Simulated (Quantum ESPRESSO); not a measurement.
B2W:

```xyz
3
Lattice="3.0200 0.0000 0.0000 -1.5100 2.6154 0.0000 0.0000 0.0000 3.0500" Properties=species:S:1:pos:R:3 pbc="T T T"
W     0.0000    0.0000    0.0000
B     1.5100    0.8718    1.5250
B     0.0000    1.7436    1.5250
```

| Quantity | Value |
| --- | --- |
| Program | Quantum ESPRESSO 7.5 |
| Task | phonons and electron-phonon coupling |
| Functional | PBEsol |
| Potentials or basis | GBRV 1.5 PBEsol |
| Cutoff | 762 eV |
| Density cutoff | 6095 eV |
| k mesh | 6 × 6 × 6 |
| Occupations | methfessel-paxton, width 0.272 eV |
| Spin | no spin polarisation |
| Mixing beta | 0.5 |
| Most SCF iterations | 120 |
| SCF threshold | 6e-10 Ry |
| q mesh | 2 × 2 × 2 |

The cell and the atoms were relaxed first, to 8.70 Å³/atom (a = 3.006 Å, b = 3.006 Å, c = 3.335 Å, α = 90.00°, β = 90.00°, γ = 120.00°), and the response was taken there.

```
W B
1.0
     3.00552    0.00000    0.00000
    -1.50276    2.60286    0.00000
     0.00000    0.00000    3.33526
W B
1 2
Direct
  0.00000 0.00000 0.00000
  0.66667 0.33333 0.50000
  0.33333 0.66667 0.50000
```

**Question.** Is this structure dynamically stable at this level, and how far does the spectrum reach?

**Answer.** No: the interpolated spectrum has imaginary modes, down to 123i cm⁻¹ near L. The highest frequency is 895 cm⁻¹.

Phonon frequencies at the corners of the path (cm⁻¹, interpolated; i marks imaginary ones):
```
point                           frequencies
    Γ         0 0 0 177 177 469 482 880 880
    M      24 61 91 412 455 492 696 814 857
    K      27 80 80 451 451 522 733 733 895
    A    93i 93i 17 390 390 471 559 823 823
    L   123i 98i 32 316 468 554 723 743 844
    H  120i 54i 54i 489 512 512 690 690 850
```

Phonon states per cell in windows of 50 cm⁻¹ (negative: imaginary):
| from (cm⁻¹) | total | W | B |
| --- | --- | --- | --- |
| -150 | 0.26 | 0.25 | 0.01 |
| -100 | 0.86 | 0.85 | 0.01 |
| -50 | 0.55 | 0.54 | 0.01 |
| 0 | 0.64 | 0.63 | 0.01 |
| 50 | 0.72 | 0.72 | 0.00 |
| 100 | 0.00 | 0.00 | 0.00 |
| 150 | 0.00 | 0.00 | 0.00 |
| 200 | 0.02 | 0.00 | 0.02 |
| 250 | 0.05 | 0.00 | 0.04 |
| 300 | 0.14 | 0.00 | 0.14 |
| 350 | 0.44 | 0.00 | 0.44 |
| 400 | 0.53 | 0.00 | 0.53 |
| 450 | 1.52 | 0.02 | 1.50 |
| 500 | 0.61 | 0.01 | 0.60 |
| 550 | 0.14 | 0.00 | 0.14 |
| 600 | 0.18 | 0.00 | 0.18 |
| 650 | 0.34 | 0.00 | 0.34 |
| 700 | 0.10 | 0.00 | 0.10 |
| 750 | 0.31 | 0.00 | 0.31 |
| 800 | 0.82 | 0.00 | 0.82 |
| 850 | 0.80 | 0.00 | 0.80 |

A q mesh this small can miss soft modes between its points.

Caveat: the k mesh is coarse (spacing up to 0.40 Å⁻¹), so the values aren't converged; the mesh is thin for the phonons of a metal; some modes are imaginary; the interpolated spectrum has imaginary branches, which spoil the λ, ω_log and α²F that the log prints; λ from interpolated matrix elements is rough: modes that symmetry makes equal can differ by tens of percent; the q mesh is small, so phonon branches between its points and thermal values are rough.

Time and hardware: the Quantum ESPRESSO run behind this (3 atoms in its input) needed 30 min on one thread of Arm Neoverse V1. The host was shared with other jobs.
